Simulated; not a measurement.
A plane-wave DFT run (scalar-relativistic PAW potentials unless the input names others): input and command.

```yaml
crystal:
  lattice:
    - [-3.4234439172, 3.4234439172, 2.6885165034]
    - [3.4234439172, -3.4234439172, 2.6885165034]
    - [3.4234439172, 3.4234439172, -2.6885165034]
  atoms:
    - { symbol: Zr, position: [0.34859883, 0.15140117, 0.5] }
    - { symbol: Zr, position: [0.84859883, 0.34859883, 0.19719766] }
    - { symbol: Zr, position: [0.65140117, 0.84859883, 0.5] }
    - { symbol: Zr, position: [0.15140117, 0.65140117, 0.80280234] }
    - { symbol: Al, position: [0.25, 0.25, 0.0] }
    - { symbol: Al, position: [0.75, 0.75, 0.0] }
basis:
  ecutwfc: 420
kpoints:
  mp_grid: { grid: [8, 8, 8] }
hamiltonian:
  xc: pbe
scf:
  occupations: { method: fermi_dirac, width: 0.3 }
  n_extra_bands: 0
  max_iter: 50
output:
  forces: true
  eigenvalues: true
  stress: true
relax:
  adjacent_minimum: "off"
  f_tol: 0.005
  max_steps: 80
  cell: { stress_tol: 0.05 }
```

```bash
dft run input.yaml --threads 2 --pin off --max-ram 5120MiB --backend cpu --events-out ev --progress --plain --runs-dir out
```

Q: Will this input run?

A: The program refuses it, because of too few bands (scf.n_extra_bands: not typed → 0). Also changed, but not at fault: scf.occupations: {"method": "gaussian", "width": 0.1} → {"method": "fermi_dirac", "width": 0.3}. With the sound run's settings it is accepted.

Abridged log:
```
Error: inconsistent input (scf.n_extra_bands, scf.occupations.method): n_bands = 27 leaves no empty band above the 27 bands per channel that the deck's 54 electrons occupy, and the occupations search for the Fermi level (a smearing at a finite width, or tetrahedra): a level found among occupied bands alone can fill a metal as an insulator; raise scf.n_extra_bands until at least 28 bands are solved (omitted, it auto-derives to 36) (see scf.n_extra_bands in the input reference)
```